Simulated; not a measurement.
# Sc2Al: a faulty run and its cure

Intended: Sc2Al, r2SCAN, plane waves and PAW. The input:

```yaml
crystal:
  lattice:
    - [4.8926114005, 0.0, 0.0]
    - [-2.4463057002, 4.2371257637, 0.0]
    - [0.0, 0.0, 6.16142057]
  atoms:
    - { symbol: Sc, position: [0.0, 0.0, 0.0] }
    - { symbol: Sc, position: [0.0, 0.0, 0.5] }
    - { symbol: Sc, position: [0.3333333333, 0.6666666667, 0.75] }
    - { symbol: Sc, position: [0.6666666667, 0.3333333333, 0.25] }
    - { symbol: Al, position: [0.3333333333, 0.6666666667, 0.25] }
    - { symbol: Al, position: [0.6666666667, 0.3333333333, 0.75] }
basis:
  ecutwfc: 500
kpoints:
  mp_grid: { grid: [1, 1, 1] }
hamiltonian:
  xc: r2scan
scf:
  occupations: { method: gaussian, width: 0.1 }
output:
  forces: true
  stress: true
  eigenvalues: true
```

Command:

```bash
dft run input.yaml --threads 1 --pin off --max-ram 2560MiB --backend cpu --events-out ev --progress --plain --runs-dir out
```

Output, shortened (HF is the Harris–Foulkes energy, dr2 the density residual in eV):

```text
Pseudopotential: Sc, paw, valence charge 11, recommended cutoff 500 eV (meta_gga)
Pseudopotential: Al, paw, valence charge 3, recommended cutoff 500 eV (meta_gga)
Crystal: 6 atoms, lattice volume = 127.730 Å³
Basis set: ecut = 500 eV, 3221 PW (Γ), exchange–correlation on 144×144×180 points (64 copies of the dense FFT grid, shifted against one another)
Bands: 31, of which v1, the nominal top of the filled ones, is band 25 counted from 1 (24 counted from 0)
Symmetry: 24 space group operations
Space group: P63/mmc (ITA 194), of the structure as read, at distance tolerance 5.0e-5 Å
k-points: 1
PAW frozen core: Sc, regenerated for the run's functional (the file was generated under x = pbe(κ = 0.804, μ = 0.2195), c = pbe(β = 0.0667))
PAW frozen core: Al, regenerated for the run's functional (the file was generated under x = pbe(κ = 0.804, μ = 0.2195), c = pbe(β = 0.0667))
Initial density: superposition of atomic densities, corrected by the library's trained network
SCF iter   1: HF=-9644.007437 eV  Δρ=2.66e-2  dr2=9.06e-1  dr2_τ=6.11e-2
SCF iter   2: HF=-9644.306664 eV  Δρ=1.61e-2  dr2=2.87e-1  dr2_τ=7.99e-3
SCF iter   3: HF=-9644.386552 eV  Δρ=6.17e-3  dr2=5.75e-2  dr2_τ=4.37e-3
SCF iter   4: HF=-9644.400386 eV  Δρ=1.81e-3  dr2=5.37e-3  dr2_τ=1.99e-4
SCF iter   5: HF=-9644.403432 eV  Δρ=5.56e-4  dr2=6.51e-4  dr2_τ=2.73e-5
SCF iter   6: HF=-9644.403483 eV  Δρ=1.46e-4  dr2=3.86e-5  dr2_τ=1.35e-6
SCF iter   7: HF=-9644.403487 eV  Δρ=3.04e-5  dr2=1.48e-6  dr2_τ=1.46e-7
SCF iter   8: F=-9644.403487 eV  HF=-9644.403487 eV  Δρ=5.28e-6  dr2=4.54e-8  dr2_τ=2.06e-9
SCF 1 converged in 8 iterations: F = -9644.403487 eV  dr2 = 4.54e-8
SCF converged after 8 iterations
Free energy (F): -9644.403487 eV
E sigma→0 (E₀):  -9644.347068 eV
Entropy (-TS):   -0.112838 eV (-18.806 meV/atom)
Fermi energy:    9.062179 eV
--- Forces (eV/Å), atoms counted from 1 ---
  atom   1  Sc    -0.00000000     0.00000000    -0.00000000
  atom   2  Sc    -0.00000000     0.00000000     0.00000000
  atom   3  Sc    -0.00000000    -0.00000000     0.00000000
  atom   4  Sc    -0.00000000     0.00000000     0.00000000
  atom   5  Al    -0.00000000     0.00000000     0.00000000
  atom   6  Al    -0.00000000    -0.00000000    -0.00000000
--- Stress (GPa, compression-positive) ---
      -12.935837       0.000000       0.000000
        0.000000     -12.935837       0.000000
        0.000000       0.000000      -2.966018
  P = ⅓ Tr σ = -9.6126 GPa (-96.126 kbar)
```

Problem. The run converged, but its numbers aren't those of the intended crystal and state. Why?

Solution. The fault is one k-point for a metal. One point can't sample a Fermi surface. The cure is a converged mesh.

Mended input, as a difference:

```diff
 kpoints:
-  mp_grid: { grid: [1, 1, 1] }
+  mp_grid: { grid: [12, 12, 6] }
```

With the mended input the run converges and gives no gap, a pressure of -0.13 GPa. The faulty run's energy lay 190 meV per atom higher.

The mended run took 100 s on 1 thread of Intel(R) Xeon(R) Processor @ 2.50GHz (Skylake/Cascade Lake) (shared host), peak memory 0.79 GiB.